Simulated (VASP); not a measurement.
**CsI (strained measured structure), r²SCAN single-point calculation: the unnamed code's output and VASP's**

```cif
data_structure
_symmetry_space_group_name_H-M 'P 1'
_symmetry_Int_Tables_number 1
_cell_length_a 4.6081
_cell_length_b 4.8320
_cell_length_c 4.6081
_cell_angle_alpha 90.000
_cell_angle_beta 90.000
_cell_angle_gamma 90.000
_cell_volume 102.61
loop_
_atom_site_label
_atom_site_type_symbol
_atom_site_fract_x
_atom_site_fract_y
_atom_site_fract_z
_atom_site_occupancy
Cs1 Cs 0.00000 0.00000 0.00000 1
I1 I 0.50000 0.50000 0.50000 1
```

The unnamed code printed

```
SCF 1 converged in 6 iterations: F = -13217.492311 eV  dr2 = 2.96e-9
  greatest PAW one-centre occupation: 0.998 electrons in one spin orbital (limit 2), on the I atom at site 1 (counted from 0), in its partial waves of l = 2
NSCF: frozen V_eff on 5 k-points
SCF converged after 6 iterations
Free energy (F): -13217.492311 eV
Harris-Foulkes:  -13217.492311 eV  (|F-HF|=7.77e-10)
Internal energy: -13217.492311 eV  (E = F + TS)
E sigma→0 (E₀):  -13217.492311 eV
Fermi energy:    3.097999 eV
--- Per-component energies (eV) ---
  E_band       = -470.202507
  E_kinetic    = 330.813238
  E_local      = -2530.188410  (includes V_loc(G=0)·N_el)
  E_nonlocal   = -60.877093
  E_hartree    = 1250.877336
  E_xc         = -283.870330
  E_vxc        = -278.025978  (∫ρ·V_xc dr)
  E_paw        = -9932.745018  (= ΣΔE_a)
  E_vpaw       = -448.692007  (= ΣTr[D̂ρ^β])
  E_aug_tail   = -0.000030  (compensation charges beyond the density's cutoff)
  E_vtau       = 15.010507  (kinetic-family band-sum trace: ∫τ·v_τ [+ j·A + Jᵃ·Aᵃ] dr)
  E_ewald      = -1991.624936
  E_core_change = 0.122932  (= ΣΔE_core)
  E_smearing   = -0.000000  (= −TS)
  E_closure    = -0.000000  (closes the sum)
  Σ components = -13217.492311   (vs F -13217.492311, Δ=0.00e0)
--- Forces (eV/Å), atoms counted from 1 ---
  atom   1  Cs     0.00000000     0.00000000     0.00000000
  atom   2  I      0.00000000     0.00000000     0.00000000
  max |Σ_I F_I| component: 6.31e-30 eV/Å
--- Stress (GPa, compression-positive) ---
       -0.222615       0.000000       0.000000
        0.000000      -1.040824       0.000000
        0.000000       0.000000      -0.222615
  P = ⅓ Tr σ = -0.4954 GPa (-4.954 kbar)
--- Band table (eV; the first three rows and the last of 40) ---
  k-point 0: bands = ["-40.6545", "-40.6539", "-40.6539", "-40.6468", "-40.6451", "-18.0250", "-7.8154", "-4.3958", "-4.3625", "-4.3625", "2.8057", "3.0046", "3.0046", "7.3258", "7.7429", "7.8074", "11.1930"]
  k-point 1: bands = ["-40.6545", "-40.6539", "-40.6539", "-40.6468", "-40.6451", "-18.0195", "-7.8112", "-4.4086", "-4.3816", "-4.3502", "2.5822", "2.7776", "2.9888", "7.7564", "8.0149", "8.3863", "11.0739"]
  k-point 2: bands = ["-40.6544", "-40.6540", "-40.6539", "-40.6468", "-40.6450", "-18.0085", "-7.8049", "-4.4909", "-4.3528", "-4.3254", "1.9217", "2.7191", "2.9548", "8.3223", "9.0386", "9.5971", "11.0604"]
  k-point 39: bands = ["-40.6543", "-40.6540", "-40.6540", "-40.6468", "-40.6449", "-17.9721", "-7.5713", "-4.6141", "-4.6141", "-4.5136", "1.8736", "1.8736", "1.9295", "10.3877", "10.6112", "10.6112", "10.9594"]
```

Datasets and cutoffs are each program's own. VASP's cell holds 16 valence electrons and the unnamed code's 26. The unnamed code's stress includes a Pulay correction; VASP's doesn't.

Task: What does VASP give for the same cell and level of theory?

Result: gap between bands v and c 4.21 eV; least direct gap 4.31 eV; pressure -0.5 GPa.

From OUTCAR

```
k-points           NKPTS =     40   k-points in BZ     NKDIM =     40   number of bands    NBANDS=     15

   NELECT =      16.0000    total number of electrons

   dimension x,y,z NGX =    36 NGY =   36 NGZ =   36
   dimension x,y,z NGXF=    72 NGYF=   72 NGZF=   72

  energy-cutoff  :      520.00
  volume of cell :      102.61
      direct lattice vectors                 reciprocal lattice vectors
     4.608083176  0.000000000  0.000000000     0.217009972  0.000000000  0.000000000
     0.000000000  4.832036018  0.000000000     0.000000000  0.206952100  0.000000000
     0.000000000  0.000000000  4.608083176     0.000000000  0.000000000  0.217009972

 k-points in reciprocal lattice and weights: KPOINTS created by Atomic Simulation Env
   0.00000000  0.00000000  0.00000000       0.005
   0.16666667  0.00000000  0.00000000       0.019
   0.33333333  0.00000000  0.00000000       0.019
   0.50000000  0.00000000  0.00000000       0.009
   0.00000000  0.16666667  0.00000000       0.009
   0.16666667  0.16666667  0.00000000       0.037
   0.33333333  0.16666667  0.00000000       0.037
   0.50000000  0.16666667  0.00000000       0.019
   ...

 E-fermi :   0.2679

 k-point     1 :       0.0000    0.0000    0.0000
  band No.  band energies     occupation
      1     -20.9860      2.00000
      2     -10.7650      2.00000
      3      -7.3416      2.00000
      4      -7.3092      2.00000
      5      -7.3092      2.00000
      6      -0.1355      2.00000
      7       0.0638      2.00000
      8       0.0638      2.00000
      9       4.3710      0.00000
     10       4.7919      0.00000
     11       4.8565      0.00000
     12       8.2314      0.00000
     13       8.2314      0.00000
     14       8.5435      0.00000
     15      10.4027      0.00000

 k-point     2 :       0.1667    0.0000    0.0000
  band No.  band energies     occupation
      1     -20.9806      2.00000
      2     -10.7608      2.00000
      3      -7.3555      2.00000
      4      -7.3274      2.00000
      5      -7.2970      2.00000
      6      -0.3605      2.00000
      7      -0.1643      2.00000
      8       0.0472      2.00000
      9       4.8046      0.00000
     10       5.0638      0.00000
     11       5.4393      0.00000
     12       8.1265      0.00000
     13       8.3611      0.00000
     14       8.3852      0.00000
     15       9.6264      0.00000

 k-point     3 :       0.3333    0.0000    0.0000
  band No.  band energies     occupation
      1     -20.9696      2.00000
      2     -10.7544      2.00000
      3      -7.4380      2.00000
      4      -7.2987      2.00000
      5      -7.2721      2.00000
      6      -1.0230      2.00000
      7      -0.2244      2.00000
      8       0.0117      2.00000
      9       5.3758      0.00000
     10       6.0862      0.00000
     11       6.6530      0.00000
     12       8.1206      0.00000
     13       8.2053      0.00000
     14       8.2585      0.00000
     15       8.6849      0.00000

 k-point     4 :       0.5000    0.0000    0.0000
  band No.  band energies     occupation
      1     -20.9640      2.00000
      2     -10.7522      2.00000
      3      -7.4744      2.00000
      4      -7.2841      2.00000
      5      -7.2596      2.00000
      6      -1.3009      2.00000
      7      -0.2556      2.00000
      8      -0.0071      2.00000
      9       5.7778      0.00000
     10       6.8957      0.00000
     11       7.1978      0.00000
     12       7.4881      0.00000
     13       8.2973      0.00000
     14       8.3098      0.00000
     15       8.9045      0.00000

 k-point     5 :       0.0000    0.1667    0.0000
  band No.  band energies     occupation
      1     -20.9828      2.00000
      2     -10.7705      2.00000
      3      -7.3527      2.00000
      4      -7.3001      2.00000
      5      -7.3001      2.00000
      6      -0.4845      2.00000
      7       0.0350      2.00000
      8       0.0350      2.00000
      9       4.9509      0.00000
     10       5.0005      0.00000
     11       5.2133      0.00000
     12       8.2354      0.00000
     13       8.2354      0.00000
     14       8.6468      0.00000
     15       9.4127      0.00000

 k-point     6 :       0.1667    0.1667    0.0000
  band No.  band energies     occupation
      1     -20.9774      2.00000
      2     -10.7576      2.00000
      3      -7.3961      2.00000
      4      -7.3149      2.00000
      5      -7.2888      2.00000
      6      -0.5317      2.00000
      7      -0.2480      2.00000
      8       0.0355      2.00000
      9       5.2150      0.00000
     10       5.3271      0.00000
     11       5.6605      0.00000
     12       7.8630      0.00000
     13       8.0576      0.00000
     14       8.8694      0.00000
     15       9.7839      0.00000

 ...

  Total       -0.1276005     -0.6514541     -0.1276005      0.0000000      0.0000000      0.0000000
  in kB       -1.9924714    -10.1724039     -1.9924714      0.0000000      0.0000000      0.0000000
  external PRESSURE =      -4.7191156 kB  Pullay stress =       0.0000000 kB

 POSITION                                       TOTAL-FORCE (eV/Angst)
 -----------------------------------------------------------------------------------
      0.00000      0.00000      0.00000         0.000000      0.000000      0.000000
      2.30404      2.41602      2.30404         0.000000      0.000000      0.000000
 -----------------------------------------------------------------------------------
    total drift:                                0.000000      0.000000      0.000000

  FREE ENERGIE OF THE ION-ELECTRON SYSTEM (eV)
  ---------------------------------------------------
  free  energy   TOTEN  =       -53.1112221289 eV

  energy  without entropy=      -53.1112221289  energy(sigma->0) =      -53.11122213
```

Timing: the r2SCAN single point behind this (2 atoms in its input) took 2.6 min on one MPI rank of Intel Xeon Platinum 8488C. The command was `mpirun -np 1 vasp_std`. The host was shared with other jobs, which can slow a run.
